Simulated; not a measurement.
Set up this calculation, as the native input.

- Task: relaxation of cell and atoms
- Functional: PBEsol
- Potentials or basis: built-in PAW
- Cutoff: 420 eV (not typed: the program's choice for these potentials)
- k mesh: 9 × 9 × 5
- Occupations: fermi-dirac, width 0.05 eV
- Spin: no spin polarisation
- Hubbard terms: Cu d U = 2 eV
- Hubbard projectors: ortho-atomic (the default)
- Double counting: fll (the default)

The system is CuO.

```
Cu O
1.0
     2.87950    0.00000    0.00000
     0.03907    2.87928    0.00000
     0.01750    0.01724    5.17634
Cu O
2 2
Direct
  0.00000 0.50000 0.00000
  0.50000 0.00000 0.50000
  0.99842 0.00167 0.74989
  0.00158 0.99833 0.25011
```

The cell comes from a database or a generator and needn't be the stable form of this composition.

One way to write it, as run:

input.yaml

```yaml
crystal:
  lattice:
    - [2.8795009639, 0.0, 0.0]
    - [0.039072758, 2.8792794796, 0.0]
    - [0.0174953863, 0.0172449008, 5.1763391994]
  atoms:
    - { symbol: Cu, position: [0.0, 0.5, 0.0] }
    - { symbol: Cu, position: [0.5, 0.0, 0.5] }
    - { symbol: O, position: [0.99842397, 0.00167178, 0.7498871] }
    - { symbol: O, position: [0.00157603, 0.99832822, 0.2501129] }
hamiltonian:
  xc: pbesol
  pseudopotentials: { kind: paw }
  hubbard: { sites: [{ species: Cu, l: d, u_eff: 2.0 }] }
kpoints:
  mp_grid: { grid: [9, 9, 5] }
scf:
  occupations: { method: fermi_dirac, width: 0.05 }
output:
  forces: true
  stress: true
  eigenvalues: true
relax:
  f_tol: 0.01
  max_steps: 40
  cell: { stress_tol: 0.05 }
```

Potentials or basis: built-in PAW.

Command:

```bash
$ dft run input.yaml --threads 2 --pin off --max-ram 5632MiB --backend cpu --events-out ev --progress --plain --runs-dir out
```

Results of the run:

| Item | Value |
| --- | --- |
| Relaxed volume | 10.73 Å³/atom |
| Relaxed cell | a = 2.900 Å, b = 2.900 Å, c = 5.100 Å, α = 89.94°, β = 89.94°, γ = 89.80° |
| Space group after relaxing (to 0.05 Å) | P4_2/mmc (No. 131) |
| Energy gained by relaxing | 1.7 meV/atom |
| Ionic steps | 8 |
| Pressure after relaxing | 0.0 GPa |
| Band gap on the k mesh | none (metal or under the smearing width) |

Caveat: the plane-wave basis is chosen anew once the cell has moved, so the energies of steps on either side of that aren't comparable; the pressure holds a Pulay correction of +0.7 GPa for the finite cutoff; the run has no spin polarisation; U without spin polarisation on a metal has little footing; the PAW data sets come from PBE, with cores solved anew for the run's functional, which leaves a small shift of forces and pressure.

Wall time 3.2 min on 2 threads of Intel(R) Xeon(R) Processor @ 2.50GHz (Skylake/Cascade Lake), with other jobs on the host, peak memory 0.66 GiB.
